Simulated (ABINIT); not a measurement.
A run of ABINIT 10.8.3 (patched build) is set up as follows.

The input run.abi:

```
# Datasets: one volume each
ndtset 7
getwfk -1
scalecart1 3*0.9795861087
scalecart2 3*0.9864848297
scalecart3 3*0.9932883884
scalecart4 3*1.0000000000
scalecart5 3*1.0066227096
scalecart6 3*1.0131594038
scalecart7 3*1.0196128224

# Pseudopotentials
pp_dirpath "./"
pseudos "Pd.LDA_PW-JTH.xml, Ti.LDA_PW-JTH.xml"

# Structure
acell 6.0093290763 6.0093290763 6.0093290763
rprim
     1.0000000000     0.0000000000     0.0000000000
     0.0000000000     1.0000000000     0.0000000000
     0.0000000000     0.0000000000     1.0000000000
ntypat 2
znucl 46 22
natom 2
typat 1 2
xred
     0.0000000000     0.0000000000     0.0000000000
     0.5000000000     0.5000000000     0.5000000000

# Plane-wave basis
ecut 18.0
pawecutdg 36.0

# k points
kptopt 1
ngkpt 8 8 8
nshiftk 1
shiftk 0.0 0.0 0.0

# Exchange and correlation
ixc 7

# Bands and occupations
nband 19
occopt 3
tsmear 0.05 eV

# SCF cycle
nstep 100
tolvrs 1.0e-9

# Output
iomode 3
prtwf 1
prtden 0
prteig 0
prtebands 0
enunit 2
```

Potentials or basis: JTH PAW LDA v2.0.

The run is started by

```sh
$ abinit run.abi > log 2>&1
```

Task: What does it give for the equilibrium volume?

Result: 14.95 Å³/atom (rough: see the caveat).

Task: Estimate the bulk modulus.

Result: 182 GPa (rough).

Energy against volume, from the lowest point:
```tsv
volume (Å³/atom)	energy (meV/atom)
15.114	0.00
15.436	7.40
15.757	21.23
16.079	40.93
16.400	65.92
16.722	95.44
17.043	128.99
```

Caveat: the cutoff is too short for stress, so the log's stress isn't used; pressures at fixed basis lie under the slope of the energies; the minimum lies near or beyond the end of the volumes run.

Time and hardware: the LDA equation of state behind this (2 atoms in its input) took 4.3 min of wall time on one thread of Arm Neoverse V1. The host was shared with other jobs.
